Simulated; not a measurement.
## TiH$_{2}$: from λ and ω_log to T_c — the program, plane waves and PAW

Space group I4/mmm (No. 139), 3 atoms in the cell of the first input below: a = 3.089 Å, b = 3.089 Å, c = 3.089 Å, α = 117.52°, β = 117.52°, γ = 94.35°.

The structure is a measured one, not always of the ambient phase, relaxed without spin–orbit coupling to zero pressure (pressure 0.0 GPa with this functional, without spin–orbit coupling). Functional: PBE.

Input:

```yaml
crystal:
  lattice:
    - [-1.6021982487, 1.6021982487, 2.09988732]
    - [1.6021982487, -1.6021982487, 2.09988732]
    - [1.6021982487, 1.6021982487, -2.09988732]
  atoms:
    - { symbol: Ti, position: [0.0, 0.0, 0.0] }
    - { symbol: H, position: [0.75, 0.25, 0.5] }
    - { symbol: H, position: [0.25, 0.75, 0.5] }
basis:
  ecutwfc: 420
  ecutrho_ratio: 4
kpoints:
  mp_grid: { grid: [14, 14, 14] }
hamiltonian:
  xc: pbe
scf:
  occupations: { method: methfessel_paxton, width: 0.2 }
output: {}
phonons:
  supercell: [2, 2, 2]
  qpath:
    path:
      - [[0.0, 0.0, 0.0], [0.0, 0.0, 0.5], [0.25, 0.25, 0.25], [0.0, 0.5, 0.0], [0.0, 0.0, 0.0], [0.5, 0.5, -0.5], [0.39553938, 0.60446062, -0.39553938]]
      - [[-0.39553938, 0.39553938, 0.39553938], [0.0, 0.0, 0.0]]
      - [[0.0, 0.0, 0.5], [-0.29107877, 0.29107877, 0.5]]
      - [[0.5, 0.5, -0.29107877], [0.5, 0.5, -0.5]]
    npoints: 6
  electrical_resistivity: { mesh: [28, 28, 28], temperatures: [50, 100, 200, 300, 500] }
  superconductivity: { mesh: [28, 28, 28], eliashberg_equations: false }
```

```bash
dft run input.yaml --threads 8 --pin off --max-ram 15360MiB --backend cpu --events-out ev --progress --plain --runs-dir out
```

Time: 3.3 min on 8 threads of Arm Neoverse V1, on a shared host, peak memory 5 GiB.

On the finest mesh λ = 0.1791, ω_log = 28.743 meV, N(E_F) = 0.488 states per eV, spin and cell. λ by mesh: 28×28×28 0.179, 14×14×14 0.172, 7×7×7 0.189.

Q: What T_c does McMillan's formula in the Allen–Dynes form give for μ* = 0.10?

A: T_c = (ω_log/1.2) exp[−1.04(1+λ)/(λ − μ*(1+0.62λ))] = (333.55 K/1.2) × exp(−1.2263/0.0680) = a value under 10^-5 K, that is no superconductivity at this level.

Caveats: small supercell, couplings not converged in it.

The coupling is weak: λ exceeds the effective Coulomb repulsion only slightly, so the exponent is large and T_c vanishes for practical purposes despite a moderate ω_log. In this regime T_c is exponentially sensitive to both λ and μ*, and its exact magnitude carries little meaning. The variation of λ between meshes is not monotonic, but all three values remain in the weak-coupling range.

The likely reason is electronic. In dihydrides of this kind the hydrogen s states are largely tied up in bonding bands well below the Fermi level, leaving mainly Ti d states there. Hydrogen motion then perturbs the conducting electrons only modestly, and light atoms alone do not give strong pairing. The low ω_log, well below typical metal-hydride optical modes, suggests that Ti-dominated vibrations carry much of the coupling, though a mode-resolved spectral function would be needed to confirm this. The result applies to the tetragonal structure and can't be carried over to the cubic fluorite phase, where d bands near the Fermi level are split differently.
